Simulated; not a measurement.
**ZrO2 with indium replacing Zr: Gradients around a point defect**

Defect: indium replacing Zr, cell charge -1, 24 atoms; a supercell of ZrO2 (fluorite type, Fm-3m) built from a COD entry (the entry's cell lengths or inner coordinates differ somewhat from later room-temperature determinations), with all atoms left at the host's positions.

```yaml
crystal:
  lattice:
    - [0.00000, 5.07000, 5.07000]
    - [5.07000, 0.00000, 5.07000]
    - [5.07000, 5.07000, 0.00000]
  atoms:
    - { symbol: In, position: [0.00000, 0.00000, 0.00000] }
    - { symbol: Zr, position: [0.00000, 0.00000, 0.50000] }
    - { symbol: Zr, position: [0.00000, 0.50000, 0.00000] }
    - { symbol: Zr, position: [0.00000, 0.50000, 0.50000] }
    - { symbol: Zr, position: [0.50000, 0.00000, 0.00000] }
    - { symbol: Zr, position: [0.50000, 0.00000, 0.50000] }
    - { symbol: Zr, position: [0.50000, 0.50000, 0.00000] }
    - { symbol: Zr, position: [0.50000, 0.50000, 0.50000] }
    - { symbol: O, position: [0.12500, 0.12500, 0.12500] }
    - { symbol: O, position: [0.12500, 0.12500, 0.62500] }
    - { symbol: O, position: [0.12500, 0.62500, 0.12500] }
    - { symbol: O, position: [0.12500, 0.62500, 0.62500] }
    - { symbol: O, position: [0.62500, 0.12500, 0.12500] }
    - { symbol: O, position: [0.62500, 0.12500, 0.62500] }
    - { symbol: O, position: [0.62500, 0.62500, 0.12500] }
    - { symbol: O, position: [0.62500, 0.62500, 0.62500] }
    - { symbol: O, position: [0.37500, 0.37500, 0.37500] }
    - { symbol: O, position: [0.37500, 0.37500, 0.87500] }
    - { symbol: O, position: [0.37500, 0.87500, 0.37500] }
    - { symbol: O, position: [0.37500, 0.87500, 0.87500] }
    - { symbol: O, position: [0.87500, 0.37500, 0.37500] }
    - { symbol: O, position: [0.87500, 0.37500, 0.87500] }
    - { symbol: O, position: [0.87500, 0.87500, 0.37500] }
    - { symbol: O, position: [0.87500, 0.87500, 0.87500] }
```

Atom numbers follow the list; atoms alike are taken as one site, whose name carries the number of the first.

The defect sits at fractional position (0.0000, 0.0000, 0.0000).

Computed with an electronic-structure code: DFT, PBE, plane waves and PAW, scalar-relativistic, 420 eV cutoff, Γ-centred 3×3×3 k-points, Fermi–Dirac smearing 0.01 eV, cell charge -1.

C_Q = eQV_zz/h, which is 24.18 MHz for Q = 1 b and V_zz = 10²¹ V/m²; η = (V_xx − V_yy)/V_zz.

Moments used: Q(115In) = 772.0 mb; Q(17O) = -25.58 mb; Q(91Zr) = -176.0 mb.

Problem. List the sites by distance from the defect with their parameters.

Solution. The run is not spin-polarised.

```tsv
site	atoms alike	distance (Å)	to the next image (Å)	V_zz (10²¹ V/m²)	η	C_Q (MHz)
In	1	0.00	7.17	0.00	–	0
O9	8	2.20	5.52	0.47	0.00	-0.289
Zr2	6	3.59	3.59	-1.96	0.78	8.34
O12	8	4.20	4.20	0.19	0.00	-0.116
Zr8	1	5.07	5.07	0.00	–	0
```

In the pure host every site is cubic and has no gradient, so all of these come from the defect and its images.

The impurity has 8 O at 2.20 Å.

The defect repeats with the cell of 24 atoms, so it feels its images. Zr2, O12 and Zr8 lie about as near to a second image as to the first, so V_zz and η there (zeros too) aren't those beside a lone defect. This high-symmetry form of ZrO2 is unstable when cold, to shifts of the oxygen columns, towards the tetragonal form. The symmetry of the cell holds that distortion back, wholly or in part, and it would change the field gradients, the more the larger the distortion. A uniform background compensates the cell's charge. Without spin–orbit coupling (the program notes it for In and Zr) the gradients can shift by some per cent, and by up to a factor of two, as the program warns. The cell keeps the host's lattice, and with the defect in it the PBE pressure is 6 GPa (in a charged cell this depends on the convention for the mean potential). The neighbours have not yet relaxed around the defect (largest force 1.1 eV/Å), and relaxing can change the values around it severalfold.

The run behind this (24 atoms in its input) needed 16 s on one thread of Arm Neoverse V2, with a peak memory of 0.65 GiB. The command was `dft run input.yaml --threads 1 --pin off --max-ram 3072MiB --backend cpu --events-out ev --progress --plain --runs-dir out`. The machine was shared, and the program was a development build.
